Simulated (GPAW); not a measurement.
Set up this calculation in GPAW 26.7.0, as an ASE script.

- Task: band structure
- Functional: LDA
- Potentials or basis: the program's PAW data sets (release 1.2.1) made for this functional
- Cutoff: 800 eV
- Basis: pw
- k mesh: 7 × 7 × 7
- Occupations: fermi-dirac, width 0.05 eV
- Spin: collinear spin, ferromagnetic start
- Starting moments: [1.0, 0.0, 0.0] μB
- Maxiter: 150
- Band path: GXWKGLUWLK,UX
- Band points: 100

The system is CeO2.

```
CELL_PARAMETERS angstrom
0.00000 2.70365 2.70365
2.70365 0.00000 2.70365
2.70365 2.70365 0.00000
ATOMIC_POSITIONS crystal
Ce 0.00000 0.00000 0.00000
O 0.75000 0.75000 0.75000
O 0.25000 0.25000 0.25000
```

One way to write it, as run:

run.py

```python
from ase import Atoms
from ase.dft.bandgap import bandgap
from ase.io import write
from ase.units import GPa
from gpaw import GPAW, PW

atoms = Atoms(['Ce', 'O', 'O'],
              cell=[[0.0, 2.70365, 2.70365],
                    [2.70365, 0.0, 2.70365],
                    [2.70365, 2.70365, 0.0]],
              scaled_positions=[[0.0, 0.0, 0.0],
                                [0.75, 0.75, 0.75],
                                [0.25, 0.25, 0.25]],
              pbc=True)
atoms.set_initial_magnetic_moments([1.0, 0.0, 0.0])

calc = GPAW(mode=PW(800),
            xc='LDA',
            kpts={'size': (7, 7, 7), 'gamma': True},
            occupations={'name': 'fermi-dirac', 'width': 0.05},
            nbands=26,
            convergence={'density': 1e-05, 'energy': 1e-05},
            maxiter=150,
            txt='gpaw.txt')
atoms.calc = calc
energy = atoms.get_potential_energy()
forces = atoms.get_forces()
stress = atoms.get_stress()
calc.write('gs.gpw')
write('result.traj', atoms)
print(f'Energy: {energy:.6f} eV')
print('Forces (eV/A):')
print(forces.round(4))
print('Stress (GPa):', (stress / GPa).round(3))
print('Moments:', calc.get_magnetic_moments().round(3))
print('Fermi level:', round(calc.get_fermi_level(), 4), 'eV')
print(f'Gap: {bandgap(calc)[0]:.4f} eV, direct: {bandgap(calc, direct=True)[0]:.4f} eV')

path = atoms.cell.bandpath('GXWKGLUWLK,UX', npoints=100, eps=1e-4)
bs_calc = calc.fixed_density(kpts=path, symmetry='off', nbands=38,
                             convergence={'bands': 'CBM+6.0', 'eigenstates': 1e-6}, txt='bands.txt')
bs = bs_calc.band_structure()
bs.write('bs.json')
print(f'Gap on the path: {bandgap(bs_calc)[0]:.4f} eV')
```

Potentials or basis: the program's PAW data sets (release 1.2.1) made for this functional, pw.

Command:

```bash
$ OMP_NUM_THREADS=1 python run.py
```

It gave:

- Pressure: -4.6 GPa
- Band gap on the k mesh: 1.92 eV, indirect (least direct gap 2.01 eV)
- Band gap along the path: 1.90 eV, indirect (least direct gap 2.01 eV)
- Net moment: 0.00 μB per cell

Caveat: one-centre terms of the f shell are cut off; the magnetic or orbital state may not be the lowest; spin-orbit coupling is left out, which moves the levels of the heavy elements; without U or exact exchange the f levels are misplaced, which can shift volumes.

Wall time 83 s on 1 thread of Intel(R) Xeon(R) 6975P-C (Granite Rapids) (shared host), peak memory 0.59 GiB.
